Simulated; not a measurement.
# SbTeI single point

Input file of the program:

```yaml
crystal:
  lattice:
    - [7.498918, 0.0, 0.0]
    - [0.405278, 5.909088, 3.894524]
    - [-1.167097, -1.006182, 3.894524]
  atoms:
    - { symbol: Sb, position: [0.75337, 0.51507, 0.61913] }
    - { symbol: Sb, position: [0.24663, 0.48493, 0.38087] }
    - { symbol: Te, position: [0.09445, 0.25352, 0.92048] }
    - { symbol: Te, position: [0.90555, 0.74648, 0.07952] }
    - { symbol: I, position: [0.63647, 0.20036, 0.21804] }
    - { symbol: I, position: [0.36353, 0.79964, 0.78196] }
kpoints:
  mp_grid: { grid: [3, 3, 5], shift: [0.0, 0.0, 0.0] }
magnetization:
  spin_polarized: false
scf:
  occupations: { method: fermi_dirac }
  lower_state_search: "off"
  max_iter: 200
hamiltonian:
  pseudopotentials: { kind: paw }
  xc: pbe
basis:
  ecutwfc: 420
  fft_grid_basis: typed
output:
  forces: true
  stress: true
  eigenvalues: true
  bader: true
  populations: true
  elf: true
  write_potential: true
  volumetric_format: npy
  dos:
    e_range: [-12, 8]
    de: 0.05
    projected: { site_lists: { I: [I], Sb: [Sb], Te: [Te] } }
checkpoint:
  read: saved_state
```

The run starts from an earlier solution of this cell. 

Parts of the output:

```
SCF iter   1: F=—  Δρ=4.06e-4  dr2=3.61e-4
SCF iter   2: F=—  Δρ=2.24e-4  dr2=1.12e-4
SCF iter   3: F=—  Δρ=4.34e-5  dr2=5.28e-6
SCF iter   4: F=—  Δρ=1.35e-5  dr2=4.65e-7
SCF iter   5: F=-41955.8916 eV  Δρ=3.59e-6  dr2=6.44e-8
Free energy (F): -41955.8916 eV
Harris-Foulkes:  -41955.8916 eV  (|F-HF|=1.96e-9)
Internal energy: -41955.8903 eV  (E = F + TS)
E sigma→0 (E₀):  -41955.8909 eV
Entropy (-TS):   -0.0013 eV (-0.214 meV/atom)
Fermi energy:    8.6122 eV
--- Per-component energies (eV) ---
  E_band       = -1606.5207
  E_kinetic    = 1153.4259
  E_local      = -9811.7546  (includes V_loc(G=0)·N_el)
  E_nonlocal   = -79.8530
  E_hartree    = 5182.6813
  E_xc         = -782.4613
  E_vxc        = -658.8517  (∫ρ·V_xc dr)
  E_paw        = -28104.0184  (= ΣΔE_a)
  E_vpaw       = -2574.8427  (= ΣTr[D̂ρ^β])
  E_aug_tail   = -0.0004  (compensation charges beyond the density's cutoff)
  E_ewald      = -9513.9098
  E_smearing   = -0.0013  (= −TS)
--- Forces (eV/Å), atoms counted from 1 ---
  atom   1  Sb    -0.4507     0.0927    -0.1093
  atom   2  Sb     0.4507    -0.0927     0.1093
  atom   3  Te     0.0659    -0.5044    -0.1148
  atom   4  Te    -0.0659     0.5044     0.1148
  atom   5  I     -0.0600    -0.0875    -0.0422
  atom   6  I      0.0600     0.0875     0.0422
--- Stress (GPa, compression-positive) ---
        3.5512      -0.0835      -0.0143
       -0.0835       3.6774       0.0295
       -0.0143       0.0295       3.5254
  P = ⅓ Tr σ = 3.5847 GPa (35.847 kbar)
--- Löwdin populations: 6 sites ---
  site symbol       q [e]
     0     Sb     14.6353
     1     Sb     14.6353
     2     Te     15.9638
     3     Te     15.9638
     4      I     17.2537
     5      I     17.2537
  spilling = 0.0031 (of n_electrons = 96.0000)
--- Bader charges: 6 sites ---
  site symbol  charge [e]  shift [e]
     0     Sb      0.6724     0.0001
     1     Sb      0.6724     0.0001
     2     Te     -0.2446     0.0001
     3     Te     -0.2446     0.0001
     4      I     -0.4278     0.0000
     5      I     -0.4278     0.0000
```

Origin: a database entry at a rescaled volume.

The run behind this (6 atoms in its input) needed 67 s of wall time on one thread (processor not recorded). The program was a development build.
